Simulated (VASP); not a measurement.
Set up this calculation in VASP 6.6.1, as the native input.

- Task: relaxation of the atoms
- Functional: PBE
- Dispersion: D3(BJ)
- Potentials or basis: VASP PAW PBE potentials, release 64 (Cs_sv, I)
- Cutoff: 520 eV
- k mesh: 5 × 5 × 1
- Occupations: gaussian, width 0.05 eV
- Spin: no spin polarisation
- Dipole correction: yes
- Atoms held fixed (from 0): [0, 3]
- Further INCAR settings: ALGO = Fast; EDIFF = 1e-06; IBRION = 2; EDIFFG = -0.02; NSW = 60

The structure of CsI lies in POSCAR:

```
CsI
1.0
    5.5226188687      0.0000000000      0.0000000000
    0.0000000000      5.5226188687      0.0000000000
    0.0000000000      0.0000000000     22.8101625040
Cs I
3 3
Selective dynamics
Direct
    0.5000000000      0.5000000000      0.3288008141  F F F
    0.0000000000      0.0000000000      0.5000000000  T T T
    0.5000000000      0.5000000000      0.6711991859  T T T
    0.0000000000      0.0000000000      0.3288008141  F F F
    0.5000000000      0.5000000000      0.5000000000  T T T
    0.0000000000      0.0000000000      0.6711991859  T T T
```

The cell isn't the ideal one: the (1 0 0) slab of CsI, cut from the database cell, not relaxed.

One way to write it, as run:

INCAR

```
SYSTEM = CsI
PREC = Accurate
ENCUT = 520
EDIFF = 1E-6
ISMEAR = 0
SIGMA = 0.05
LREAL = .FALSE.
LASPH = .TRUE.
NELM = 80
ALGO = Fast
ISIF = 2
LWAVE = .FALSE.
LCHARG = .FALSE.
LDIPOL = .TRUE.
IDIPOL = 3
DIPOL = 0.5 0.5 0.500
GGA = PE
IVDW = 12
IBRION = 2
NSW = 60
EDIFFG = -0.02
```

KPOINTS

```
regular mesh
0
G
  5 5 1
  0 0 0
```

Potentials or basis: VASP PAW PBE potentials, release 64 (Cs_sv, I).

Launch:

```bash
$ cat potpaw_PBE.64/Cs_sv/POTCAR potpaw_PBE.64/I/POTCAR > POTCAR
$ mpirun -np 1 vasp_std > vasp.out
```

Results of the run:

The energy gained by relaxing is 1.0 meV/atom, the ionic steps are 11 and the band gap on the k mesh is 3.90 eV, direct. The dispersion energy per atom is -0.145 eV.

Caveat: spin-orbit coupling is left out, which moves the levels of the heavy elements.

It took 11 min on 1 thread of Intel(R) Xeon(R) 6975P-C (Granite Rapids) (shared host), peak memory 0.76 GiB.
